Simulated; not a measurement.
# NbRu: the effect of target pressure

The system is NbRu.

```
Ru Nb
1.0
     3.00000    0.00000    0.00000
     0.00000    3.00000    0.00000
     0.00000    0.00000    3.38000
Ru Nb
1 1
Cartesian
  1.5000 1.5000 1.6900
  0.0000 0.0000 0.0000
```

Alike in all runs:

```yaml
Program: an electronic-structure code
Task: relaxation of cell and atoms
Functional: PBEsol
Potentials_or_basis: all-electron LAPW, scalar-relativistic
Basis_error_allowed: 0.001 eV/atom
k_mesh: 9 × 9 × 8
Occupations: fermi-dirac, width 0.05 eV
Spin: no spin polarisation
```

Each run relaxes the cell or the atoms first.

| target pressure | relaxed volume (Å³/atom) |
| --- | --- |
| 0 GPa | 15.48 |
| 5 GPa | 15.19 |
| 10 GPa | 14.93 |
| 20 GPa | ? |
| 30 GPa | 14.06 |

What does the run with target pressure 20 GPa give?

Relaxed volume 14.46 Å³/atom.

Worked out: In Murnaghan's law V^(-B') rises as a straight line in P. The other rows fit best with B' = 3.9, V0 = 15.48 Å³/atom and B0 = 257 GPa, which gives 14.46 Å³/atom at 20 GPa, against the run's 14.46.

Run times: 5 timed runs behind this (PBEsol cell relaxation; inputs of 2 atoms) took 31 to 42 s of wall time each (median 38 s), on one thread of AMD EPYC 9R45 (Zen 5). The hosts were shared, and the program was a development build.
